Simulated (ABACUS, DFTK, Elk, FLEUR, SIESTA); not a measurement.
**Fitting the PBEsol energy curve of KI**

Symmetry: Fm-3m, No. 225, cubic system. The conventional cell has a = 7.066 Å, b = 7.066 Å, c = 7.066 Å, α = 90.00°, β = 90.00°, γ = 90.00°. Around I (site symmetry m-3m) lie 6 K at 3.53 Å. K (site symmetry m-3m) is surrounded by 6 I at 3.53 Å.

The cell was scaled at fixed shape and fractions and run with SIESTA, files PseudoDojo sr-pbesol-0.4.1-standard, DZP (energy shift 0.003 Ry; two zetas on semicore shells; d shell added on K); PBEsol, k mesh 7 × 7 × 7 on the cell of 2 atoms, fermi-dirac occupations of 0.05 eV, no spin polarisation, no spin-orbit coupling. Energies are those that the program minimises, any entropy of the smearing included.

```tsv
V (Å³/atom)	energy over the lowest row (meV/atom)
41.4453	3.013
42.3272	0.711
43.2090	0.000
44.0908	0.722
44.9726	2.699
45.8544	?
46.7362	9.895
```

Question: Fit the third-order Birch-Murnaghan form, give V0, B0 and B′, and predict the energy left open.

Answer: With y = (V0/V)^(2/3), E = E0 + (9 V0 B0/16) [(y - 1)³ B′ + (y - 1)² (6 - 4y)]. Least squares through the rows shown give V0 = 43.1879 Å³/atom, E0 = 0.003 meV, B0 = 12.67 GPa (1 eV/Å³ = 160.218 GPa) and B′ = 4.81, with a largest miss of 0.003 meV. At V = 45.8544 the form with these constants gives 5.800 meV; the run gave 5.790 meV an atom. Other set-ups at this level, from all their volumes (Å³/atom, GPa): ABACUS, PseudoDojo NC SR 0.4.1 PBEsol standard, plane waves: V0 42.988, B0 12.18; DFTK, PseudoDojo SR PBEsol 0.4.1 standard (PBEsol): V0 42.980, B0 12.2; Elk, all-electron APW+lo, large basis: V0 43.009, B0 12.2; FLEUR, all-electron, FLAPW: V0 43.009, B0 12.21.

Wall times with 2 atoms in the input, where recorded: PBEsol equation of state in SIESTA, 3.2 min on one thread. The hosts were shared with other jobs.
